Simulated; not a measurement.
## Stress against strain in BN

```xyz
2
Lattice="0.0000 1.8075 1.8075 1.8075 0.0000 1.8075 1.8075 1.8075 0.0000" Properties=species:S:1:pos:R:3 pbc="T T T"
B     0.0000    0.0000    0.0000
N     2.7113    2.7113    2.7113
```

Atom numbers follow the list: B1, N2.

The cell is COD entry 9008834, as deposited and not checked against the literature; nothing was relaxed.

Method: DFT, PBE, all-electron LAPW, scalar-relativistic.

Sampling and basis: a Γ-centred 13×13×13 k mesh, Fermi–Dirac smearing of 0.03 eV, basis error target 1 meV/atom, no spin polarisation.

The strain is applied along the Cartesian axes of the cell as listed (the other components stay zero). Fractional coordinates are held (clamped ions).

σ is the change of stress from the unstrained cell, whose pressure is 3.03 GPa (positive in compression); in σ tension is positive, so slopes are stress–strain coefficients at that pressure.

Only quantities that a quadratic follows smoothly over the whole series are listed; rougher ones are left out.

| εxx = εyy | σzz (GPa) | σxx (GPa) |
| --- | --- | --- |
| -0.0300 | -12.24 | -32.96 |
| -0.0200 | -7.79 | -21.08 |
| -0.0100 | -3.72 | -10.12 |
| 0.0000 | 0.00 | 0.00 |
| 0.0200 | 6.50 | 17.92 |
| 0.0300 | 9.32 | 25.83 |

Question: Fit the series and read off the stiffness at zero strain.

Answer: Least-squares fits y = p0 + p1 x + p2 x² to the rows give σzz (GPa): p1 = 359, p2 = -1600; σxx (GPa): p1 = 978, p2 = -4000. So 2 C12 = 359 GPa and C11 + C12 = 978 GPa.

Question: One run, at εxx = εyy = 0.0100, is withheld. Predict its row.

Answer: The fits give 3.44, 9.41; the run gave 3.40, 9.33.

Cost: 7 timed runs behind this (inputs of 2 atoms) needed 13 to 16 s of wall time each (median 15 s), on one thread of Intel Xeon Platinum 8488C (Sapphire Rapids), where recorded. Launch command of the longest: `dft run input.yaml --threads 1 --pin off --max-ram 3072MiB --backend cpu --events-out ev --progress --plain --runs-dir out`. Some hosts were shared, so the times are rough. The program was a development build.
